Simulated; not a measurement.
**ZrS3: computed properties**

Method: DFT PBE+D3(BJ), scalar-relativistic, plane waves, PAW.

Settings: cutoff 420 eV, Γ-centred mesh 6×8×4 on the computed 8-atom cell, Gaussian smearing of 0.02 eV; no spin polarisation.

The structure is relaxed at this level of theory with its symmetry kept. Whether it is the stable form of this composition wasn't checked.

Space group P2_1/m (No. 11). a = 5.086 Å, b = 3.609 Å, c = 8.900 Å, α = 90.00°, β = 97.04°, γ = 90.00°
```csv
atom,site,symmetry,x,y,z
Zr,2e,m,0.2834,0.7500,0.6564
S,2e,m,0.8790,0.7500,0.1642
S,2e,m,0.2377,0.2500,0.4442
S,2e,m,0.5297,0.2500,0.8306
```

```
Space group                                                                                                                                 : P2_1/m (No. 11)
Volume per atom                                                                                                                             : 20.27 Å³
Kohn–Sham band gap                                                                                                                          : 1.03 eV, indirect from (0.198, 0.000, -0.047) to B
Löwdin character of the top 1 eV of the valence band                                                                                        : S 3p 80 %, Zr 4d 18 %
Löwdin character of the lowest 1 eV of the conduction band                                                                                  : Zr 4d 47 %, S 3p 43 %, unprojected 5 %
Electron masses at the edge by Cartesian direction of the standard setting (m_e; degenerate bands sorted by energy; no spin-orbit coupling) : x: 1.0; y: 0.37; z: 6.0
Hole masses at the edge by Cartesian direction of the standard setting (m_e; degenerate bands sorted by energy; no spin-orbit coupling)     : x: 1.4; y: 0.31; z: 2.2
Electronic dielectric constant xx, yy, zz of the standard setting (independent particles)                                                   : 10.1, 10.2, 8.3
Bader charges (e)                                                                                                                           : Zr (2 in the cell) 2.01, S (2 in the cell) -0.47, S (2 in the cell) -1.07, S (2 in the cell) -0.47
```

Run times: 12 of the runs behind this (inputs of 8 atoms) took 11 s to 6 min of wall time each (median 68 s), on 2 threads of Arm Neoverse V2. Of these: PBE+D3(BJ) fixed-volume relaxation (7 runs), 58 to 75 s each; PBE+D3(BJ) cell relaxation, 87 s; PBE+D3(BJ) single point, 88 s. Launch command: `dft run input.yaml --threads 2 --pin off --max-ram 5120MiB --backend cpu --events-out ev --progress --plain --runs-dir out`. Each time covers all that its run computed. The hosts were shared, and the program was a development build.
